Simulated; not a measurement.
**What a change of settings does to a run on LuHg**

Structure from Materials Project entry mp-2522 (possibly hypothetical), not relaxed further. The listed cell was then made from it by scaling, straining or moving an atom.

First run: DFT, PBE, all-electron LAPW, scalar-relativistic.

Command: `dft run input.yaml --threads 1 --pin off --max-ram 2048MiB --backend cpu --events-out ev --progress --plain --runs-dir out` The run took about 65 s on 1 thread of a shared machine.

```yaml
crystal:
  lattice:
    - [3.6461300879, 0.0, 0.0]
    - [0.0, 3.6461300879, 0.0]
    - [0.0, 0.0, 3.61002979]
  atoms:
    - { symbol: Lu, position: [0.5, 0.5, 0.5] }
    - { symbol: Hg, position: [0.0, 0.0, 0.0] }
kpoints:
  mp_grid: { grid: [10, 10, 10] }
scf:
  occupations: { method: fermi_dirac, width: 0.05 }
hamiltonian:
  xc: pbe
  pseudopotentials: { kind: all_electron, lapw: { basis_error: 0.0005 } }
output:
  forces: true
  stress: true
  eigenvalues: true
```

Result: converged; pressure 1.24 GPa; 11 SCF iterations.

Spin–orbit coupling is left out, though it moves levels of the heavy atoms by tenths of an eV or more.

The input is then changed:

```diff
@@ -8,5 +8,5 @@
     - { symbol: Hg, position: [0.0, 0.0, 0.0] }
 kpoints:
-  mp_grid: { grid: [10, 10, 10] }
+  mp_grid: { grid: [3, 3, 3] }
 scf:
   occupations: { method: fermi_dirac, width: 0.05 }
```

(1) What does the second run give?

## Answers

(1) It converged; energy at zero smearing +57.0 meV/atom from the first run; pressure 0.53 GPa; 11 SCF iterations.
